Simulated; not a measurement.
Be₃N₂ (R3m), zone-centre modes

Level of theory: DFT PBE, scalar-relativistic, plane waves, PAW. Settings: plane waves to 420 eV, k-mesh 9×9×9 (Γ-centred), Gaussian smearing 0.05 eV. No spin polarisation.

The undisturbed cell (as given, not relaxed at this level, and it needn't be the usual structure):

```
Be N
1.0
     1.41981    0.81972    4.86622
    -1.41981    0.81972    4.86622
     0.00000   -1.63945    4.86622
Be N
3 2
Direct
  0.85900 0.85900 0.85900
  0.31769 0.31769 0.31769
  0.08881 0.08881 0.08881
  0.20416 0.20416 0.20416
  0.70843 0.70843 0.70843
```

Harmonic modes by finite displacements of 0.02 Å, without the LO–TO term.

**Question.** At this geometry, is the structure stable against these modes?

**Answer.** Yes: no mode is imaginary beyond 10 cm⁻¹, and only the three translations lie near zero.

**Question.** List the wavenumbers in cm⁻¹.

**Answer.** 0, 0, 0, 355, 355, 404, 462, 462, 586, 586, 697, 830, 921, 931, 931.

The PBE phonon run behind this needed 42 s on 2 threads (processor not recorded). The command was `dft run input.yaml --threads 2 --pin off --max-ram 2560MiB --backend cpu --events-out ev --progress --plain --runs-dir out`. The program was a development build.
